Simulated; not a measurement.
**CaMn2P2: the effect of starting spin order**

The system is CaMn2P2.

```xyz
5
Lattice="3.7946 0.0000 0.0000 -1.8973 3.2862 0.0000 0.0000 0.0000 6.7817" Properties=species:S:1:pos:R:3 pbc="T T T"
Mn    1.8973    1.0954    2.5998
Mn    0.0000    2.1908    4.1820
Ca    0.0000    0.0000    0.0000
P     0.0000    2.1908    1.9124
P     1.8973    1.0954    4.8693
```

The cell is a database's computed one.

Alike in all runs:

- Program: an electronic-structure code
- Task: single point
- Functional: PBEsol
- Potentials or basis: built-in PAW
- Cutoff: 420 eV (not typed: the program's choice for these potentials)
- k mesh: 6 × 6 × 3
- Occupations: fermi-dirac, width 0.05 eV

| starting spin order | energy over the lowest run (meV/atom) | pressure (GPa) | largest force (eV/Å) | final net moment (μB) | final largest site moment (μB) |
| --- | --- | --- | --- | --- | --- |
| non-magnetic | ? | ? | ? | ? | ? |
| ferromagnetic | 0.0 | -5.1 | 0.32 | 3.74 | 1.80 |
| antiferromagnetic | 2.6 | -1.0 | 0.30 | 0.00 | 2.29 |
| ferrimagnetic | 2.6 | -1.0 | 0.30 | 0.00 | 2.29 |
| random collinear | 2.6 | -1.0 | 0.30 | 0.00 | 2.29 |

Q: What does the run with starting spin order non-magnetic give?

A: Energy over the lowest run 73.0 meV/atom; pressure -9.6 GPa; largest force 1.19 eV/Å; final net moment 0.00 μB; final largest site moment 0.00 μB.

Caveats: the PAW data sets come from PBE, with cores solved anew for the run's functional, which leaves a small shift of forces and pressure; forces of over 1 eV/Å show positions far from the minimum, so gaps and moduli don't describe the material at rest (some runs).

Time and hardware: 5 timed runs behind this (PBEsol single point; inputs of 5 atoms) needed 1.5 to 9.8 s of wall time each (median 7.7 s), on 2 threads of Arm Neoverse V2. Launch command: `dft run input.yaml --threads 2 --pin off --max-ram 5632MiB --backend cpu --events-out ev --progress --plain --runs-dir out`. The hosts were shared with other jobs. The program was a development build.
